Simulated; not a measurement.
# NiO2 (C2/m): single point with r2SCAN+U

Aim: the single point of NiO2 with r2SCAN+U.

All numbers are computed with an electronic-structure code; they aren't measurements. Logs are shortened: lines on timing, memory, paths and dates and some standing lists are left out, and cuts for length are marked.

## (1) The cell of the first run

Symmetry: C2/m, No. 12, monoclinic system. The conventional cell has a = 4.875 Å, b = 2.814 Å, c = 4.802 Å, α = 90.00°, β = 109.55°, γ = 90.00°. Ni (site symmetry 2/m) is surrounded by 6 O at 1.92 to 1.95 Å. O (site symmetry m) has 3 Ni at 1.92 to 1.95 Å as nearest neighbours.

## (2) Single point, r2SCAN+U, non-collinear spin, antiferromagnetic start (another cell of the same crystal, with 6 atoms)

input.yaml

```yaml
crystal:
  lattice:
    - [4.8754, 0.0, 0.0]
    - [0.0, 2.8141, 0.0]
    - [-1.6073222799, 0.0, 4.5253057372]
  atoms:
    - { symbol: Ni, position: [0.0, 0.0, 0.0], spin: 1.0, spin_axis: [0.0, 0.0, 1.0] }
    - { symbol: Ni, position: [0.5, 0.5, 0.0], spin: 1.0, spin_axis: [0.0, 0.0, -1.0] }
    - { symbol: O, position: [0.262, 0.0, 0.769] }
    - { symbol: O, position: [0.762, 0.5, 0.769] }
    - { symbol: O, position: [0.738, 0.0, 0.231] }
    - { symbol: O, position: [0.238, 0.5, 0.231] }
hamiltonian:
  xc: r2scan
  pseudopotentials: { kind: paw }
  hubbard: { sites: [{ species: Ni, l: d, u_eff: 6.0 }] }
magnetization:
  noncollinear: true
  spin_orbit: false
kpoints:
  mp_grid: { grid: [5, 7, 5] }
scf:
  occupations: { method: fermi_dirac, width: 0.05 }
output:
  forces: true
  stress: true
  eigenvalues: true
  write_density: true
  write_potential: true
  elf: true
  volumetric_format: npy
```

Potentials or basis: built-in PAW.

On the command line:

```sh
> dft run input.yaml --threads 2 --pin off --max-ram 5632MiB --backend cpu --events-out ev --progress --plain --runs-dir out
```

The log of the run:

```text
Warning: RAYON_NUM_THREADS=2 ignored (pool sized by the plan → 2); use --threads N
Ni: projections on atomic orbitals take those of the free atom [Ne] 3s2 3p6 3d8 4s2, of charge +0.00 (hamiltonian.pseudopotentials.projection_atoms); the dataset's partial waves leave at most 1.6e-6 of an orbital's norm unspanned inside its sphere
O: projections on atomic orbitals take those of the free atom [He] 2s2 2p4, of charge +0.00 (hamiltonian.pseudopotentials.projection_atoms); the dataset's partial waves leave at most 1.9e-8 of an orbital's norm unspanned inside its sphere
Engine: dft, x86_64-unknown-linux-gnu
Pseudopotentials: kind: paw
Pseudopotential: Ni, paw, valence charge 18, recommended cutoff 500 eV (meta_gga), Ni.paw
Pseudopotential: O, paw, valence charge 6, recommended cutoff 500 eV (meta_gga), O.paw
Functional definition: r2SCAN
  parameter k0 = 0.174
  parameter k1 = 0.065
  parameter a1 = 4.9479
  exchange = r2scan_x(k0 = k0, k1 = k1, a1 = a1)
  correlation = r2scan_c
davidson cushion auto → off  (block headroom 12 ≥ Hubbard manifold empty extent 4; pin scf.eigensolver.cushion to override)
this run first makes a single point of its starting geometry on two collinear spin channels, or without spin where it has no moments, for its own SCFs to start from. `scf.lower_state_search: off` leaves that single point out
Crystal: 6 atoms, lattice volume = 62.087 Å³
Basis set: ecut = 500 eV, 1571 PW (Γ), exchange–correlation on 144×96×144 points (64 copies of the dense FFT grid, shifted against one another)
Bands: 38, of which v1, the nominal top of the filled ones, is band 30 counted from 1 (29 counted from 0)
Symmetry: 4 space group operations
Space group: P2/m (ITA 10), of the structure as read, at distance tolerance 4.0e-5 Å
Magnetic group: BNS 10.49 (UNI 56), of the structure as read, at distance tolerance 4.0e-5 Å
k-points: 52 of 175
[... 112 lines left out ...]
  E_paw        = -3907.577873  (= ΣΔE_a)
  E_vpaw       = -1228.624630  (= ΣTr[D̂ρ^β])
  E_aug_tail   = 0.005067  (compensation charges beyond the density's cutoff)
  E_vtau       = 43.601820  (kinetic-family band-sum trace: ∫τ·v_τ [+ j·A + Jᵃ·Aᵃ] dr)
  E_ewald      = -5631.140033
  E_core_change = -0.727901  (= ΣΔE_core)
  E_smearing   = -0.003288  (= −TS)
  E_closure    = 0.000000  (closes the sum)
  Σ components = -13953.449127   (vs F -13953.449127, Δ=0.00e0)
--- Hubbard shell moments (per corrected site; Tr N, ν in electrons; μ in μ_B) ---
  shell 0: Tr N=8.1034  μ_S=(+0.0000, +0.0000, +1.1073)  μ_L=(-0.0000, +0.0000, +0.0000)  μ=(-0.0000, +0.0000, +1.1073)  ν=0.0000 along (+0.000, +0.000, +1.000)
  shell 1: Tr N=8.1034  μ_S=(-0.0000, -0.0000, -1.1073)  μ_L=(+0.0000, -0.0000, -0.0000)  μ=(+0.0000, -0.0000, -1.1073)  ν=0.0000 along (-0.000, -0.000, -1.000)
--- Forces (eV/Å), atoms counted from 1 ---
  atom   1  Ni     0.00000000     0.00000000     0.00000000
  atom   2  Ni     0.00000000    -0.00000000     0.00000000
  atom   3  O     -0.25191597     0.00000000     1.23494702
  atom   4  O     -0.25191597     0.00000000     1.23494702
  atom   5  O      0.25191597    -0.00000000    -1.23494702
  atom   6  O      0.25191597    -0.00000000    -1.23494702
  max |Σ_I F_I| component: 2.22e-16 eV/Å
--- Stress (GPa, compression-positive) ---
       -3.772069       0.000000       2.531439
        0.000000      -0.116769      -0.000000
        2.530240      -0.000000     -12.321701
  P = ⅓ Tr σ = -5.4035 GPa (-54.035 kbar)
--- Band table (eV; the first three rows and the last of 52) ---
  k-point 0: bands = ["-101.5988", "-101.5988", "-99.4853", "-99.4853", "-60.4882", "-60.4882", "-60.4746", "-60.4746", "-60.3764", "-60.3764", "-58.4884", "-58.4884", "-58.4853", "-58.4853", "-58.3498", "-58.3498", "-12.9927", "-12.9927", "-11.3887", "-11.3887", "-11.2394", "-11.2394", "-10.9165", "-10.9165", "-0.5901", "-0.5901", "-0.2413", "-0.2413", "0.4117", "0.4117", "0.6996", "0.6996", "1.2513", "1.2513", "1.5237", "1.5237", "2.0590", "2.0590", "2.3371", "2.3371", "2.3726", "2.3726", "3.7578", "3.7578", "4.0484", "4.0484", "4.6037", "4.6037", "4.6161", "4.6161", "4.9092", "4.9092", "5.1336", "5.1336", "6.2709", "6.2709", "6.3259", "6.3259", "6.7448", "6.7448", "8.1787", "8.1787", "8.3815", "8.3815", "10.8806", "10.8806", "11.0519", "11.0519", "15.0128", "15.0128", "18.7081", "18.7081"]
  k-point 1: bands = ["-101.5988", "-101.5988", "-99.4853", "-99.4853", "-60.4882", "-60.4882", "-60.4746", "-60.4746", "-60.3764", "-60.3764", "-58.4884", "-58.4884", "-58.4853", "-58.4853", "-58.3498", "-58.3498", "-12.9233", "-12.9233", "-11.4142", "-11.4142", "-11.2602", "-11.2602", "-10.9833", "-10.9833", "-0.5190", "-0.5190", "-0.0756", "-0.0756", "0.4108", "0.4108", "0.6859", "0.6859", "1.2458", "1.2458", "1.4527", "1.4527", "2.0773", "2.0773", "2.3725", "2.3725", "2.4801", "2.4801", "3.7766", "3.7766", "4.0343", "4.0343", "4.6150", "4.6150", "4.6786", "4.6786", "4.8661", "4.8661", "5.0665", "5.0665", "6.2377", "6.2377", "6.2390", "6.2390", "6.4282", "6.4282", "8.0644", "8.0644", "8.3632", "8.3632", "10.8532", "10.8532", "11.0404", "11.0404", "15.5143", "15.5143", "18.5926", "18.5926"]
  k-point 2: bands = ["-101.5988", "-101.5988", "-99.4853", "-99.4853", "-60.4882", "-60.4882", "-60.4746", "-60.4746", "-60.3764", "-60.3764", "-58.4884", "-58.4884", "-58.4853", "-58.4853", "-58.3498", "-58.3498", "-12.7916", "-12.7916", "-11.4797", "-11.4797", "-11.3289", "-11.3289", "-11.0494", "-11.0494", "-0.4106", "-0.4106", "0.2212", "0.2212", "0.4091", "0.4091", "0.6651", "0.6651", "1.2372", "1.2372", "1.3794", "1.3794", "2.1162", "2.1162", "2.3725", "2.3725", "2.6450", "2.6450", "3.8637", "3.8637", "4.0192", "4.0192", "4.6055", "4.6055", "4.7585", "4.7585", "4.7736", "4.7736", "5.1063", "5.1063", "5.6100", "5.6100", "6.1845", "6.1845", "6.2855", "6.2855", "7.8805", "7.8805", "8.3301", "8.3301", "10.8168", "10.8168", "11.0230", "11.0230", "16.5646", "16.5646", "18.1145", "18.1145"]
  k-point 51: bands = ["-101.5970", "-101.5970", "-99.4834", "-99.4834", "-60.5025", "-60.5025", "-60.4856", "-60.4856", "-60.3732", "-60.3732", "-58.5162", "-58.5162", "-58.4855", "-58.4855", "-58.3465", "-58.3465", "-11.6284", "-11.6284", "-11.3394", "-11.3394", "-11.1610", "-11.1610", "-11.0466", "-11.0466", "-0.4770", "-0.4770", "-0.1624", "-0.1624", "0.8044", "0.8044", "1.2150", "1.2150", "1.2855", "1.2855", "1.7451", "1.7451", "1.9631", "1.9631", "2.2269", "2.2269", "2.7879", "2.7879", "2.8913", "2.8913", "3.6427", "3.6427", "3.9528", "3.9528", "4.3490", "4.3490", "4.7466", "4.7466", "4.8233", "4.8233", "4.9374", "4.9374", "5.2121", "5.2121", "5.3555", "5.3555", "7.8514", "7.8514", "8.1163", "8.1163", "10.8457", "10.8457", "10.8862", "10.8862", "19.2589", "19.2589", "19.9677", "19.9677"]
Occupation matrices written to <dir>
```

rho_z.tsv:

```text
# z_ang	rho[e/angstrom^3]	m_x[e/angstrom^3]	m_y[e/angstrom^3]	m_z[e/angstrom^3]	m_norm[e/angstrom^3]
# format = dft-planar-average/11
# lattice	4.875400000	0.000000000	0.000000000
# lattice	0.000000000	2.814100000	0.000000000
# lattice	-1.607322280	0.000000000	4.525305737
# sites	6
# site	28	0.000000000	0.000000000	0.000000000
# site	28	2.437700000	1.407050000	0.000000000
# site	8	0.041323967	0.000000000	3.479960112
# site	8	2.479023967	1.407050000	3.479960112
# site	8	3.226753753	0.000000000	1.045345625
# site	8	0.789053753	1.407050000	1.045345625
0.000000	3.637347e0	1.935631e-30	-2.921707e-32	2.276985e-16	2.115988e-1
0.133397	3.211405e0	2.458571e-30	2.739100e-32	5.242720e-17	2.047679e-1
0.266793	2.298694e0	2.709883e-30	7.486874e-32	5.114222e-17	1.681210e-1
0.400190	1.492392e0	9.495548e-32	9.130335e-32	4.587380e-17	1.070747e-1
0.533586	1.038429e0	1.940196e-32	4.565167e-33	2.788407e-17	6.319752e-2
0.666983	8.919321e-1	-4.857338e-31	6.299931e-32	-2.152342e-18	4.939128e-2
[... 28 lines left out ...]
4.535485	2.298694e0	-2.315453e-30	7.852088e-32	4.111937e-17	1.681210e-1
4.668882	3.211405e0	4.382561e-31	-4.565167e-33	1.017704e-16	2.047679e-1
```

Run time: 3.7 min. Hardware: 2 threads of Intel Xeon Platinum 8175M at 2.50GHz (Skylake/Cascade Lake), shared host; peak memory 1.7 GiB.

Results:

```
Free energy            : -13953.4491 eV
Pressure               : -5.4 GPa
Largest force          : 1.260 eV/Å
Band gap on the k mesh : 0.12 eV
Net moment             : 0.00 μB per cell
Absolute moment        : 3.67 μB per cell
```

Forces in eV/Å, atoms in the order of the input:
```
Ni   0.000  0.000  0.000
Ni   0.000  0.000  0.000
O   -0.252  0.000  1.235
O   -0.252  0.000  1.235
O    0.252  0.000 -1.235
O    0.252  0.000 -1.235
```

Stress tensor (GPa, compression positive):
```
 -3.77   0.00   2.53
  0.00  -0.12   0.00
  2.53   0.00 -12.32
```

Levels at points of the mesh, in eV from the valence-band top:
| k point | band 57 | band 58 | band 59 | band 60 | band 61 | band 62 | band 63 | band 64 |
| --- | --- | --- | --- | --- | --- | --- | --- | --- |
| (0.00, 0.00, 0.00) | -0.42 | -0.42 | 0.00 | 0.00 | 1.43 | 1.43 | 1.64 | 1.64 |

Moments on the atoms (μB; x, y, z):
```
Ni   0.00  0.00  1.02
Ni   0.00  0.00 -1.02
O    0.00  0.00  0.13
O    0.00  0.00 -0.13
O    0.00  0.00  0.13
O    0.00  0.00 -0.13
```

Caveat: the magnetic or orbital state may not be the lowest; odd divisions of the mesh miss points on the zone boundary, where band edges often lie, so the gap on the mesh can be too wide; the PAW data sets come from PBE, with cores solved anew for the run's functional, which leaves a small shift of forces and pressure; forces of over 1 eV/Å show positions far from the minimum, so gaps and moduli don't describe the material at rest. A k mesh can miss the band edges.
